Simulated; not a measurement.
PbI₂ (started from an entry of an open crystallographic database) was relaxed with 3 functionals in a plane-wave code, cell and atoms free, the symmetry of the start kept (meshes: PBE-D3(BJ) 6×6×2, r2SCAN+rVV10 6×6×2, PBE-D4 6×6×2). Calculated for a static, non-magnetic cell.

The PBE-D4 result:
```yaml
crystal:
  lattice:
    - [4.55038, 0.00000, 0.00000]
    - [-2.27519, 3.94075, 0.00000]
    - [0.00000, 0.00000, 13.97521]
  atoms:
    - { symbol: Pb, position: [0.33333, 0.66667, 0.99998] }
    - { symbol: Pb, position: [0.66667, 0.33333, 0.49998] }
    - { symbol: I, position: [0.33333, 0.66667, 0.36452] }
    - { symbol: I, position: [0.66667, 0.33333, 0.86452] }
    - { symbol: I, position: [0.00000, 0.00000, 0.63550] }
    - { symbol: I, position: [0.00000, 0.00000, 0.13550] }
```

It is hexagonal, P6_3mc (No. 186); conventional cell a = 4.550 Å, c = 13.975 Å, 41.77 Å³ an atom. Around Pb lie 6 I at 3.24 Å; around I lie 3 Pb at 3.24 Å.

Q: What lattice does r2SCAN+rVV10 give?

A: a = 4.561 Å, c = 14.130 Å; the volume differs by +1.6 % from PBE-D4's. Around Pb lie 6 I at 3.24 Å; around I lie 3 Pb at 3.24 Å.

Q: How does the cell change with PBE-D3(BJ)?

A: a = 4.558 Å, c = 13.984 Å; the volume differs by +0.4 % from PBE-D4's. Pb has 6 I at 3.24 Å; I has 3 Pb at 3.24 Å.

Wall times with 6 atoms in the input: PBE-D4 relaxation, 15 s; PBE band structure, 23 s; PBE-D3(BJ) relaxation, 26 s; r2SCAN+rVV10 relaxation, 1.7 min. They ran on 2 threads of AMD EPYC 7R13 (Zen 3). This isn't a like-for-like benchmark. The hosts were shared, and the program was a development build.
